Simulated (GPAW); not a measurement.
The system is NbRh.

```
Rh Nb
1.0
     2.84200    0.00000    0.00000
     0.00000    2.84200    0.00000
     0.00000    0.00000    3.80900
Rh Nb
1 1
Direct
  0.50000 0.50000 0.50000
  0.00000 0.00000 0.00000
```

Program: GPAW 26.7.0. Alike in all runs: no spin polarisation; cell as given; cutoff (eV) 600.

Task: Order these runs on this cell by their pressure, lowest first.
A. level LDA; potentials or basis the program's PAW data sets (release 1.2.1) made for this functional, pw; k mesh 8 × 8 × 6; smearing fermi-dirac 0.05 eV; band path GXMGZRAZ,XR,MA; band points 80
B. level PBEsol; potentials or basis PAW data sets generated in the run's folder for this functional, pw; k mesh 9 × 9 × 7; smearing gaussian 0.02 eV
C. level BLYP; potentials or basis PAW data sets generated in the run's folder for this functional, pw; k mesh 9 × 9 × 7; smearing fermi-dirac 0.05 eV; eigensolver davidson; band path GXMGZRAZ,XR,MA; band points 80

Result: A (-6.1 GPa), B (-0.8 GPa), C (16.7 GPa).

Caveats: so large a pressure means that the cell lies far from this level's equilibrium, or that cutoff or potentials fall short (some runs).

Not every run made on this cell is shown here.

Wall-clock times with 2 atoms in the input: PBEsol single point, 36 s; LDA band structure, 56 s; BLYP band structure, 57 s. They ran on one thread of Arm Neoverse V2. This isn't a like-for-like benchmark. The hosts were shared with other jobs.
